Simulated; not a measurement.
# CrBr2 (C2/m): single point with PBE

Aim: the single point of CrBr2 with PBE.

All numbers are computed with an electronic-structure code; they aren't measurements. Logs are shortened: lines on timing, memory, paths and dates and some standing lists are left out, and cuts for length are marked.

**1. Starting point**

It takes space group C2/m (No. 12, monoclinic). Conventional cell: a = 7.489 Å, b = 3.662 Å, c = 6.507 Å, α = 90.00°, β = 96.41°, γ = 90.00°. Around Br (site symmetry m) lie 2 Cr at 2.55 Å. Around Cr (site symmetry 2/m) lie 4 Br at 2.55 Å.

The cell is a database's computed one.

**2. Single point, PBE, collinear spin, ferromagnetic start**

Input file input.yaml:

```yaml
crystal:
  lattice:
    - [3.744669, -1.831055, 0.0]
    - [3.744669, 1.831055, 0.0]
    - [-0.726847, 0.0, 6.465946]
  atoms:
    - { symbol: Br, position: [0.354226, 0.354226, 0.766772] }
    - { symbol: Br, position: [0.645774, 0.645774, 0.233228] }
    - { symbol: Cr, position: [0.0, 0.0, 0.0], spin: 3.0 }
hamiltonian:
  xc: pbe
  pseudopotentials: { kind: paw }
magnetization:
  spin_polarized: true
kpoints:
  mp_grid: { grid: [5, 5, 3] }
scf:
  occupations: { method: fermi_dirac, width: 0.05 }
output:
  forces: true
  stress: true
  eigenvalues: true
  write_density: true
  write_potential: true
  elf: true
  volumetric_format: npy
```

Potentials or basis: built-in PAW.

Launch:

```sh
$ dft run input.yaml --threads 2 --pin off --max-ram 5120MiB --backend cpu --events-out ev --progress --plain --runs-dir out
```

The program printed:

```text
Warning: RAYON_NUM_THREADS=2 ignored (pool sized by the plan → 2); use --threads N
Engine: dft, x86_64-unknown-linux-gnu
Pseudopotentials: kind: paw
Pseudopotential: Br, paw, valence charge 7, recommended cutoff 420 eV (normal), Br.paw
Pseudopotential: Cr, paw, valence charge 14, recommended cutoff 420 eV (normal), Cr.paw
Functional definition: PBE
  parameter kappa = 0.804
  parameter beta = 0.06672455060314922
  exchange = pbe_x(kappa = kappa, mu = beta*pi^2/3)
  correlation = pbe_c(beta = beta)
Crystal: 3 atoms, lattice volume = 88.670 Å³
Basis set: ecut = 420 eV, 1723 PW (Γ), exchange–correlation on 60×60×90 points (8 copies of the dense FFT grid, shifted against one another)
Bands: 20, of which v1, the nominal top of the filled ones, is band 14 counted from 1 (13 counted from 0)
Symmetry: 4 space group operations
Space group: C2/m (ITA 12), of the structure as read, at distance tolerance 4.5e-5 Å
Magnetic group: BNS 12.58 (UNI 65), of the structure as read, at distance tolerance 4.5e-5 Å
k-points: 24 of 75
Non-local potential: Br, projectors of the file, l = 0: 2, l = 1: 2, l = 2: 2
Non-local potential: Cr, projectors of the file, l = 0: 3, l = 1: 2, l = 2: 3, l = 3: 1
PAW form: soft (Blöchl's): semilocal exchange-correlation on the pseudo side does not see the compensation charge
PAW one-centre angular grid: Br, 110 points (default); XC on 64 Gauss nodes
PAW one-centre angular grid: Cr, 590 points (default); XC on 64 Gauss nodes
Initial density: superposition of atomic densities (chi_scale 0.1, normalization cell, long waves kept (reshape's long-wave potential 0.18 eV rms))
Starting moments: Σ|m| = 3 μB on 1 of 3 sites
Initial wavefunctions: pseudopotential atomic-orbital guess
Functional: x = pbe(κ = 0.804, μ = 0.2195149727645171), c = pbe(β = 0.06672455060314922)
SCF iter   1: F=—  HF=-8947.712894 eV  |F-HF|=—  |Δ(HF+E_count)|=         —  Δρ=8.37e-2 (↑8.37e-2 ↓2.64e-2)  dr2=7.81e0  dr2_m=2.20e0  M=4.000 μB ∫|m|=4.305 μB  β_m=0.30  ethr=3.10e-3  ⟨swp⟩=6.2  Hψ=4717  notcnv=0
Mixer restart at iter 1: flushing history
preconditioner: auto → Resta (q_TF=auto, 2.251 Å⁻¹)  ε∞=5.0  [insulator: Δε(μ)=0.445 eV  Ē_g=8.765 eV  σ=0.050 eV  W_gap=0.98  n_scr=22 (ndim 8)  ℏωp=17.6 eV  f_vac=0.077  D(μ)=0.04/eV (n_scr^D=0)  ε∞_Penn≈5.0]
spin=Collinear: Resta preconditioning applied to the charge; magnetization (m = ρ↑ − ρ↓) channel mixes plain (no charge-response kernel on spin).
SCF iter   2: F=—  HF=-8946.263338 eV  |F-HF|=—  |Δ(HF+E_count)|=    1.45e0  Δρ=3.73e-2 (↑3.73e-2 ↓2.48e-2)  dr2=1.33e0  dr2_m=7.06e-1  M=4.000 μB ∫|m|=4.223 μB  β_m=0.41  ethr=3.10e-3  ⟨swp⟩=3.0  Hψ=2351  notcnv=0  defer=60
SCF iter   3: F=—  HF=-8945.961988 eV  |F-HF|=—  |Δ(HF+E_count)|=   3.01e-1  Δρ=1.44e-2 (↑1.44e-2 ↓1.25e-2)  dr2=1.63e-1  dr2_m=1.26e-1  M=4.000 μB ∫|m|=4.205 μB  β_m=0.55  ethr=3.10e-3  ⟨swp⟩=2.2  Hψ=1499  notcnv=0  defer=60
SCF iter   4: F=—  HF=-8946.009749 eV  |F-HF|=—  |Δ(HF+E_count)|=   4.78e-2  Δρ=2.89e-3 (↑2.89e-3 ↓2.15e-3)  dr2=2.71e-2  dr2_m=5.45e-4  M=4.000 μB ∫|m|=4.196 μB  β_m=0.73  ethr=5.82e-4  ⟨swp⟩=2.3  Hψ=1640  notcnv=0  defer=60
SCF iter   5: F=—  HF=-8946.018294 eV  |F-HF|=—  |Δ(HF+E_count)|=   8.54e-3  Δρ=5.40e-4 (↑5.40e-4 ↓3.84e-4)  dr2=8.73e-4  dr2_m=5.87e-5  M=4.000 μB ∫|m|=4.199 μB  β_m=0.87  ethr=9.67e-5  ⟨swp⟩=2.3  Hψ=1591  notcnv=0  defer=60
SCF iter   6: F=—  HF=-8946.019047 eV  |F-HF|=—  |Δ(HF+E_count)|=   7.53e-4  Δρ=2.93e-4 (↑2.93e-4 ↓2.18e-4)  dr2=3.13e-4  dr2_m=3.21e-6  M=4.000 μB ∫|m|=4.199 μB  β_m=0.93  ethr=3.12e-6  ⟨swp⟩=2.0  Hψ=1692  notcnv=0  defer=59
SCF iter   7: F=—  HF=-8946.019180 eV  |F-HF|=—  |Δ(HF+E_count)|=   1.33e-4  Δρ=9.72e-5 (↑9.72e-5 ↓3.56e-5)  dr2=1.57e-5  dr2_m=1.74e-6  M=4.000 μB ∫|m|=4.198 μB  β_m=0.97  ethr=1.12e-6  ⟨swp⟩=2.2  Hψ=1359  notcnv=0  defer=59
SCF iter   8: F=—  HF=-8946.019202 eV  |F-HF|=—  |Δ(HF+E_count)|=   2.19e-5  Δρ=3.64e-5 (↑3.64e-5 ↓1.83e-5)  dr2=3.09e-6  dr2_m=8.59e-8  M=4.000 μB ∫|m|=4.198 μB  β_m=0.98  ethr=5.60e-8  ⟨swp⟩=2.0  Hψ=1344  notcnv=0  defer=59
SCF iter   9: F=—  HF=-8946.019203 eV  |F-HF|=—  |Δ(HF+E_count)|=   1.03e-6  Δρ=3.64e-6 (↑3.29e-6 ↓3.64e-6)  dr2=4.46e-8  dr2_m=3.75e-9  M=4.000 μB ∫|m|=4.198 μB  β_m=0.99  ethr=1.11e-8  ⟨swp⟩=2.4  Hψ=1440  notcnv=0  defer=59
SCF iter  10: F=-8946.019203 eV  HF=-8946.019203 eV  |F-HF|=1.73e-9  |Δ(HF+E_count)|=   1.46e-7  Δρ=3.17e-6 (↑3.17e-6 ↓1.42e-6)  dr2=1.99e-8  dr2_m=8.33e-10  M=4.000 μB ∫|m|=4.198 μB  ethr=1.59e-10  ⟨swp⟩=10.7  Hψ=6804  notcnv=0
SCF 1 converged in 10 iterations: F = -8946.019203 eV  dr2 = 1.99e-8
SCF converged after 10 iterations
Magnetization: 4.0000 μB (16.0000 up, 12.0000 down)
Absolute magnetization: 4.1943 μB (∫|ρ↑−ρ↓|, with the PAW one-centre terms)
Spin contamination: 0.0348 ħ² per cell (⟨S²⟩ above its minimum at these occupations)
Per-site moments (μB) at R_I (Å): [(-0.015419509159395146, 1.0498472339457958), (-0.01541950915939569, 1.049847233945796), (3.5061984320443838, 1.0498472339457958)]
Free energy (F): -8946.019203 eV
Harris-Foulkes:  -8946.019203 eV  (|F-HF|=1.73e-9)
Internal energy: -8946.018969 eV  (E = F + TS)
E sigma→0 (E₀):  -8946.019086 eV
Entropy (-TS):   -0.000235 eV (-0.078 meV/atom)
Fermi energy:    4.944370 eV
--- Per-component energies (eV) ---
  E_band       = -373.584189
  E_kinetic    = 606.814782
  E_local      = -3157.872295  (includes V_loc(G=0)·N_el)
  E_nonlocal   = 226.693576
  E_hartree    = 1300.926996
  E_xc         = -665.287909
  E_vxc        = -380.680418  (∫ρ·V_xc dr)
  E_paw        = -5693.958157  (= ΣΔE_a)
  E_vpaw       = -270.401998  (= ΣTr[D̂ρ^β])
  E_aug_tail   = 0.000352  (compensation charges beyond the density's cutoff)
  E_ewald      = -1563.336315
  E_smearing   = -0.000235  (= −TS)
  E_closure    = 0.000000  (closes the sum)
  Σ components = -8946.019203   (vs F -8946.019203, Δ=0.00e0)
--- Forces (eV/Å), atoms counted from 1 ---
  atom   1  Br     0.04231143     0.00000000     0.12926899
  atom   2  Br    -0.04231143     0.00000000    -0.12926899
  atom   3  Cr     0.00000000     0.00000000     0.00000000
  max |Σ_I F_I| component: 0.00e0 eV/Å
--- Stress (GPa, compression-positive) ---
       -0.063940       0.000000      -0.206819
        0.000000      -0.446236       0.000000
       -0.206819       0.000000      -0.128009
  P = ⅓ Tr σ = -0.2127 GPa (-2.127 kbar)
--- Band table (eV; the first three rows and the last of 48) ---
  k-point 0 ↑: bands = ["-67.9439", "-39.4343", "-39.4320", "-39.1267", "-11.1852", "-10.6015", "-0.8011", "0.8476", "0.9857", "2.2793", "2.2878", "2.3668", "3.1237", "3.5996", "3.7303", "4.5397", "5.7131", "7.2699", "8.4569", "11.1505"]
  k-point 1 ↑: bands = ["-67.9439", "-39.4343", "-39.4320", "-39.1267", "-11.1247", "-10.6764", "-0.4527", "0.8677", "1.0096", "1.6378", "2.2334", "2.2417", "3.1695", "3.5988", "3.7380", "4.5935", "5.7722", "8.1251", "8.5585", "10.9514"]
  k-point 2 ↑: bands = ["-67.9437", "-39.4360", "-39.4338", "-39.1267", "-11.0065", "-10.5500", "-0.4617", "0.4905", "0.7834", "1.1139", "1.8110", "2.1423", "3.5312", "3.6275", "3.9479", "4.3919", "5.4492", "8.5618", "9.3270", "11.1856"]
  k-point 23 ↓: bands = ["-64.2131", "-35.9942", "-35.9828", "-34.9695", "-10.7383", "-10.5748", "-0.2309", "0.2972", "0.8177", "0.9730", "1.6574", "1.7404", "6.6769", "7.1117", "7.3824", "7.3951", "7.8725", "10.2024", "10.8468", "11.9511"]
```

Run time: 2.7 s. Hardware: 2 threads of INTEL XEON PLATINUM 8581C at 2.10GHz (Emerald Rapids), shared host; peak memory 0.46 GiB.

What came out:

```yaml
Free_energy: -8946.0192 eV
Pressure: -0.2 GPa
Largest_force: 0.136 eV/Å
Band_gap_on_the_k_mesh: 0.60 eV, indirect (least direct gap 0.74 eV)
Net_moment: 4.00 μB per cell
Absolute_moment: 4.19 μB per cell
Site_moments: Br -0.02; Cr +3.51 μB
```

Forces on the atoms (eV/Å):
```
Br   0.042  0.000  0.129
Br  -0.042  0.000 -0.129
Cr   0.000  0.000  0.000
```

Caveat: odd divisions of the mesh miss points on the zone boundary, where band edges often lie, so the gap on the mesh can be too wide; this functional lacks dispersion, which binds the layers, so the pressure and a relaxed spacing across them are unreliable. A hybrid or GW would open this gap; PBE tends to underestimate it.
